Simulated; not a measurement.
Crystal: Nb2O5.

```
Nb O
1.0
     3.09110   -2.62631    0.00000
     3.09110    2.62631    0.00000
    -2.80016    0.00000    5.13074
Nb O
2 5
Direct
  0.15030 0.22909 0.29506
  0.77091 0.84970 0.70494
  0.36268 0.79107 0.35373
  0.76211 0.88408 0.03605
  0.11592 0.23789 0.96395
  0.20893 0.63732 0.64627
  0.71714 0.28286 0.50000
```

The cell comes from a database or a generator and needn't be the stable form of this composition.

* Program: an electronic-structure code
* Task: relaxation of cell and atoms
* Functional: RPBE
* Potentials or basis: built-in PAW
* Cutoff: 420 eV (not typed: the program's choice for these potentials)
* k mesh: 7 × 7 × 5
* Occupations: fermi-dirac, width 0.05 eV
* Spin: no spin polarisation

At the start: volume 11.90 Å³/atom.

Question: Where does the relaxation end?

Answer: It ends after 35 steps and the volume is 18.89 Å³/atom (+58.7 %); space group C2/m (No. 12, to 0.05 Å).

The path:
| step | energy change (eV) | largest force (eV/Å) | volume (Å³) |
| --- | --- | --- | --- |
| 1 | 0.0000 | 0.5669 | 83.30 |
| 2 | -0.0382 | 0.3173 | 84.89 |
| 3 | -0.0993 | 0.6154 | 86.94 |
| 4 | -0.2031 | 0.5638 | 91.80 |
| 5 | -0.3401 | 0.7741 | 97.15 |
| 6 | -0.5480 | 0.8427 | 102.83 |
| 7 | -0.6843 | 0.3546 | 103.65 |
| 8 | -0.7466 | 0.3281 | 103.97 |
| 9 | -0.7977 | 0.2644 | 106.31 |
| 10 | -0.8596 | 0.5279 | 106.52 |
| 11 | -0.9291 | 0.4395 | 105.07 |
| 12 | -0.9476 | 0.0739 | 104.78 |
| 13 | -0.9509 | 0.0210 | 104.73 |
| 14 | -0.9510 | 0.0060 | 104.71 |
| 15 | -1.5919 | 0.0218 | 104.71 |
| 16 | -1.8740 | 0.2110 | 108.92 |
| 17 | -2.0617 | 0.3001 | 116.41 |
| 18 | -2.1368 | 0.4015 | 123.24 |
| 19 | -2.1430 | 0.1693 | 124.19 |
| 20 | -2.1437 | 0.1632 | 124.47 |
| 21 | -2.1504 | 0.1038 | 123.72 |
| 22 | -2.1502 | 0.0093 | 123.84 |
| 23 | -2.4236 | 0.0210 | 123.84 |
| 24 | -2.5499 | 0.0844 | 128.42 |
| 25 | -2.5760 | 0.4682 | 134.30 |
| 26 | -2.6021 | 0.2701 | 132.18 |
| 27 | -2.6113 | 0.0746 | 132.50 |
| 28 | -2.6117 | 0.0079 | 132.56 |
| 29 | -2.6834 | 0.0100 | 132.56 |
| 30 | -2.6954 | 0.0973 | 131.76 |
| 31 | -2.6948 | 0.0602 | 132.27 |
| 32 | -2.6945 | 0.0069 | 132.44 |
| 33 | -2.6960 | 0.0065 | 132.44 |
| 34 | -2.6968 | 0.0006 | 132.23 |
| 35 | -2.6964 | 0.0005 | 132.23 |

Final structure:
```cif
data_structure
_symmetry_space_group_name_H-M 'P 1'
_symmetry_Int_Tables_number 1
_cell_length_a 5.6703
_cell_length_b 5.6703
_cell_length_c 5.9829
_cell_angle_alpha 123.984
_cell_angle_beta 123.984
_cell_angle_gamma 72.668
_cell_volume 132.23
loop_
_atom_site_label
_atom_site_type_symbol
_atom_site_fract_x
_atom_site_fract_y
_atom_site_fract_z
_atom_site_occupancy
Nb1 Nb 0.23739 0.21225 0.31948 1
Nb2 Nb 0.78775 0.76261 0.68052 1
O1 O 0.51258 0.98744 0.50001 1
O2 O 0.92115 0.89599 0.08952 1
O3 O 0.10401 0.07885 0.91048 1
O4 O 0.01256 0.48742 0.49999 1
O5 O 0.51256 0.48744 0.50000 1
```

Caveat: the volume moved by over 15 %; the plane-wave basis is chosen anew once the cell has moved, so the energies of steps on either side of that aren't comparable; the pressure holds a Pulay correction of +0.4 GPa for the finite cutoff; the PAW data sets come from PBE, with cores solved anew for the run's functional, which leaves a small shift of forces and pressure.

Timing: the RPBE cell relaxation behind this (7 atoms in its input) needed 4.9 min of wall time on 4 threads of Arm Neoverse V1, with a peak memory of 0.63 GiB. Launch command: `dft run input.yaml --threads 4 --pin off --max-ram 11264MiB --backend cpu --events-out ev --progress --plain --runs-dir out`. The host was shared, so the time is rough. The program was a development build.
